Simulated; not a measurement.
Ionic part of the dielectric constant of CsI, mode by mode

All numbers below come from DFT LDA, scalar-relativistic, plane waves, PAW. Plane waves to 420 eV; Γ-centred k mesh 6×6×6; fixed occupations. No spin polarisation. Phonons by linear response, acoustic sum rule imposed.

The structure is cubic, space group Fm-3m (No. 225). Conventional cell: a = 7.458 Å, b = 7.458 Å, c = 7.458 Å, α = 90.00°, β = 90.00°, γ = 90.00°. Around Cs (site symmetry m-3m) lie 6 I at 3.73 Å. I (site symmetry m-3m) has 6 Cs at 3.73 Å as nearest neighbours.

Spin–orbit coupling is left out, which matters for heavy elements.

The primitive cell has V = 103.71 Å³ and ε∞,yy = 3.042. Each polar mode adds Δε = (4.92064×10⁷/V)·S/ν² along y, with S its oscillator strength in e²/amu, ν in cm⁻¹ and V in Å³.

Task: From these modes, find each Δε and ε0,yy.
```
ν (cm⁻¹) S_yy (e²/amu)
    71.6        0.02241
```

Result:
| ν (cm⁻¹) | Δε |
| --- | --- |
| 71.6 | 2.07 |

The sum is 2.073, so ε0,yy = 5.12; the run's tensor has 5.12.

Task: Where do the longitudinal modes lie for a wave vector along y?

Result: At 93 cm⁻¹. The Lyddane–Sachs–Teller product Π(ν_LO/ν_TO)² = 1.68 matches ε0/ε∞ = 1.68.

This rock-salt form isn't the usual stable structure of the compound.

Time and hardware: the LDA phonon run behind this took 63 s of wall time on one thread (processor not recorded). The program was a development build.
